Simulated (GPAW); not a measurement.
Runs of GPAW 26.7.0 on MnSe. The structure is cubic, space group F-43m (No. 216). The conventional cell has a = 5.820 Å, b = 5.820 Å, c = 5.820 Å, α = 90.00°, β = 90.00°, γ = 90.00°. Around Se (site symmetry -43m) lie 4 Mn at 2.52 Å. Mn (site symmetry -43m) is surrounded by 4 Se at 2.52 Å. 

```tsv
task	level	potentials or basis	U	k mesh	cutoff (eV)	smearing	maxiter	ranks	band path	band points	exx fraction	mesh quality	gap on the mesh (eV)	pressure (GPa)	moment (μB)	V0 of scaled cells (Å³/atom)	B0 (GPa)
hyperfine couplings	LDA+U	PAW data sets generated in the run's folder for this functional, pw	Mn d U = 1 eV	8 × 8 × 8	600	fermi-dirac 0.05 eV	150	-	-	-	-	not flagged	none	-0.9	4.94	-	-
single point	HSE06	GPAW PAW data sets (gpaw-data 1.2.1), pw	-	3 × 3 × 3	500	fermi-dirac 0.05 eV	60	4	-	-	-	coarse	(a)	-	5.00	-	-
single point	PBEsol	PAW data sets generated in the run's folder for this functional, pw	-	8 × 8 × 8	600	gaussian 0.05 eV	150	-	-	-	-	not flagged	none	(b)	4.88	-	-
equation of state	PBEsol+D4	PAW data sets generated in the run's folder for this functional, pw	-	6 × 6 × 6	600	fermi-dirac 0.05 eV	150	-	-	-	-	not flagged	-	-	-	23.62	47
single point	LDA	the program's PAW data sets (release 1.2.1) made for this functional, pw	-	8 × 8 × 8	600	gaussian 0.02 eV	150	-	-	-	-	not flagged	none	-3.2	4.77	-	-
single point	PBEsol	PAW data sets generated in the run's folder for this functional, pw	-	8 × 8 × 8	600	fermi-dirac 0.05 eV	150	-	-	-	-	not flagged	none	-0.1	4.86	-	-
band structure	LDA	PAW data sets generated in the run's folder for this functional, pw	-	6 × 6 × 6	600	fermi-dirac 0.05 eV	150	-	GXWKGLUWLK,UX	60	-	not flagged	-	-3.6	4.72	-	-
hybrid scf	TPSSh	GPAW PAW data sets (gpaw-data 1.2.1), pw	-	3 × 3 × 3	450	fermi-dirac 0.001 eV	40	-	-	-	0.1	coarse	1.18	-	5.00	-	-
single point	PBE0	GPAW PAW data sets (gpaw-data 1.2.1), pw	-	3 × 3 × 3	500	fermi-dirac 0.05 eV	60	4	-	-	-	coarse	(c)	-	5.00	-	-
band structure	LDA	the program's PAW data sets (release 1.2.1) made for this functional, other valence, pw	-	6 × 6 × 6	600	fermi-dirac 0.05 eV	150	-	GXWKGLUWLK,UX	80	-	not flagged	-	-3.8	4.72	-	-
single point	LDA	the program's PAW data sets (release 1.2.1) made for this functional, pw	-	6 × 6 × 6	450	fermi-dirac 0.05 eV	120	-	-	-	-	not flagged	none	-3.8	4.72	-	-
equation of state	BLYP+D3(BJ)	PAW data sets generated in the run's folder for this functional, pw	-	6 × 6 × 6	600	fermi-dirac 0.05 eV	150	-	-	-	-	not flagged	-	-	-	23.85	47
```

Alike in all rows: spin collinear, ferromagnetic start; cell as given.

Question: Estimate the missing entries.

Answer: (a) 1.54; (b) 0.0; (c) 2.32.

Caveats: some runs use coarse meshes; a cell with one magnetic atom can't hold antiferromagnetic order, which such compounds often take (some runs); semilocal functionals often make such compounds metallic where correlation or magnetic order opens a gap, which also shifts bond lengths (some runs); exact exchange converges slowly with the k mesh, and this mesh is small (some runs); the PAW data sets were made with another functional, which shifts forces and pressure a little (some runs); an odd mesh through Γ misses points on the zone boundary, where band edges often lie (some runs); the dipolar part lacks the spin inside other atoms' spheres (some runs); the scaled meta-GGA exchange is a class typed in the script (some runs).

A k mesh can miss the band edges, and the runs leave out spin-orbit coupling on Se.

A gap of «none» marks a metal or a gap under the smearing width.

Not every run made on this cell is shown here.

Run times: 12 timed runs behind this (inputs of 2 atoms) took 18 s to 29 min of wall time each (median 89 s), on 1 to 4 threads or MPI ranks of various Arm Neoverse and Intel Xeon processors. For example: LDA single point (2 runs), 18 to 42 s each on one thread; PBEsol single point (2 runs), 46 to 88 s each on one thread; LDA band structure (2 runs), 69 to 91 s each on one thread; BLYP+D3(BJ) equation of state, 2.8 min on one thread; HSE06 single point, 7.2 min on 4 MPI ranks; PBE0 single point, 7.7 min on 4 MPI ranks. Each time covers all that its run computed. The hosts were shared with other jobs.
